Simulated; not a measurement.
Notes on RbH

```
Rb H
1.0
     0.00000    3.05382    3.05382
     3.05382    0.00000    3.05382
     3.05382    3.05382    0.00000
Rb H
1 1
Direct
  0.00000 0.00000 0.00000
  0.50000 0.50000 0.50000
```

The numbers come from plane-wave PAW DFT: PBE, no spin polarisation, 420 eV, 7×7×7 Γ-centred k points, fermi-dirac occupations (width 0.1 eV). Nothing was relaxed.

Problem. Is it stable against the elements?

Solution. -0.16 eV an atom against the elements' usual phases (free molecules for gases, crystals otherwise, with no correction for O₂ or N₂), so it is bound against them; other compounds may still compete. Relaxing would lower it.

Problem. Metal or insulator? Give the gap.

Solution. The gap is 2.93 eV, direct at the points sampled. A semilocal functional usually gives too small a gap.

Problem. What do density and ELF say about some of the short contacts?

Solution. Rb–H at 3.05 Å: least valence density 0.06 e/Å³ and ELF 0.06 there, a closed-shell (ionic or weak) contact. Both are smooth PAW fields, read partly inside the augmentation spheres.

Problem. Which element gives electrons and which takes them?

Solution. Bader charges in e: Rb +0.76, H -0.76. In the mean Rb gives up most and H takes most.

Origin: a database entry at a rescaled volume. Caveats: the mesh misses a band edge that the path finds.

Cost: the run behind this (2 atoms in its input, 3 SCF iterations) took 8 s on one thread (processor not recorded). The program was a development build.
